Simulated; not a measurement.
**BCl₃ on several surfaces: where does it stick?**

Plane-wave DFT, PBE+D3(BJ), scalar-relativistic PAW potentials, cutoff 420 eV, no spin-orbit coupling; no spin polarisation. One BCl₃ on the relaxed slab of each surface, relaxed from 2 to 3 starts; the lowest end is kept. E_ads counts from the clean slab and the free molecule, negative is bound, no zero-point or thermal terms.

```csv
surface,area per molecule (Å²),slab thickness (Å)
"HfO₂ (Fm-3m)(111), top plane O",45,7.3
"Ti (P6_3/mmc)(001), top plane Ti",29,6.9
"Al (Fm-3m)(100), top plane Al",32,6.0
"TiC (Fm-3m)(100), top plane TiC",37,6.4
```

Problem. Order the surfaces by binding, and say what becomes of the molecule.

Solution.
```tsv
surface	E_ads (eV)	ends as	lowest atom over the slab (Å)
Ti (P6_3/mmc)(001), top plane Ti	-4.82	BCl + Cl + Cl	1.27
TiC (Fm-3m)(100), top plane TiC	-1.97	one piece	1.60
HfO₂ (Fm-3m)(111), top plane O	-0.49	one piece	2.89
Al (Fm-3m)(100), top plane Al	-0.34	one piece	3.60
```

Problem. What does that mean for selective growth or etching at 400 K?

Solution. Where it stays in one piece the residence time is τ = 10⁻¹³ s × exp(−E_ads/k_BT): TiC (Fm-3m)(100), top plane TiC 10^12 s, HfO₂ (Fm-3m)(111), top plane O 10^-7 s, Al (Fm-3m)(100), top plane Al 10^-9 s. Times of over a second mean that it doesn't desorb within a process step: it stays, reacts or is displaced. Where it came apart without a barrier in the relaxation, the energy is that of a reaction, and the way back is recombination. The spread of 4.48 eV between the strongest and the weakest surface is 130 k_BT, which favours Ti (P6_3/mmc)(001), top plane Ti. Selectivity in a process also hangs on barriers, coverage, defects and the groups that really cover the surface; few starts were tried, so lower ends can exist.

Spin-orbit coupling, left out, matters for the members with heavy elements. Spin was left out for Al (Fm-3m)(100), top plane Al, where a magnetic state may lie lower. Slabs are thin, meshes coarse (errors of a tenth or two of an eV), and their faces ideal or simply closed, not reconstructed as in a reactor.

Cost: about 540 core-minutes for the runs cited, on Intel Xeon 6975P-C (Granite Rapids), Intel Xeon Platinum 8259CL (Skylake/Cascade Lake), Intel Xeon Processor @ 2.50GHz (Skylake/Cascade Lake) (shared hosts).